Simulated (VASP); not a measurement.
Input of a VASP 6.6.1 run:

File INCAR:

```
  PREC = Accurate
  ENCUT = 600
  EDIFF = 1E-6
  ISMEAR = -1
  SIGMA = 0.05
  LREAL = F
  LASPH = T
  NELM = 60
  ALGO = Normal
  ISIF = 3
  LWAVE = F
  LCHARG = F
  GGA = PE
  IBRION = 2
  NSW = 100
  EDIFFG = -0.005
```

File KPOINTS:

```
regular mesh
0
Gamma
  10 10 10
```

Contents of POSCAR:

```
TiPt
1.0
    3.1471886123      0.0000000000      0.0000000000
    0.0000000000      3.1471886123      0.0000000000
    0.0000000000      0.0000000000      3.1471886123
Ti Pt
1 1
Direct
    0.5000000000      0.5000000000      0.5000000000
    0.0000000000      0.0000000000      0.0000000000
```

Potentials or basis: VASP PAW PBE potentials, release 64 (Ti_sv, Pt).

The run is started by

```bash
$ cat potpaw_PBE.64/Ti_sv/POTCAR potpaw_PBE.64/Pt/POTCAR > POTCAR
$ mpirun -np 1 vasp_std > vasp.out
```

Task: Estimate the band gap on the k mesh.

Result: None (metal or under the smearing width).

Task: Estimate the space group after relaxing (to 0.05 Å).

Result: Pm-3m (No. 221).

Task: What does it give for the relaxed cell?

Result: a = 3.179 Å, b = 3.179 Å, c = 3.179 Å, α = 90.00°, β = 90.00°, γ = 90.00°.

Task: Estimate the relaxed volume.

Result: 16.07 Å³/atom.

Final structure:
```xyz
2
Lattice="3.1793 0.0000 0.0000 0.0000 3.1793 0.0000 0.0000 0.0000 3.1793" Properties=species:S:1:pos:R:3 pbc="T T T"
Ti    1.5897    1.5897    1.5897
Pt    0.0000    0.0000    0.0000
```

Spin-orbit coupling is left out, which matters for the levels of Pt.

Cost: the PBE cell relaxation behind this (2 atoms in its input) took 75 s (wall time) on one MPI rank of Intel Xeon Platinum 8488C (Sapphire Rapids). The host was shared with other jobs, which can slow a run.
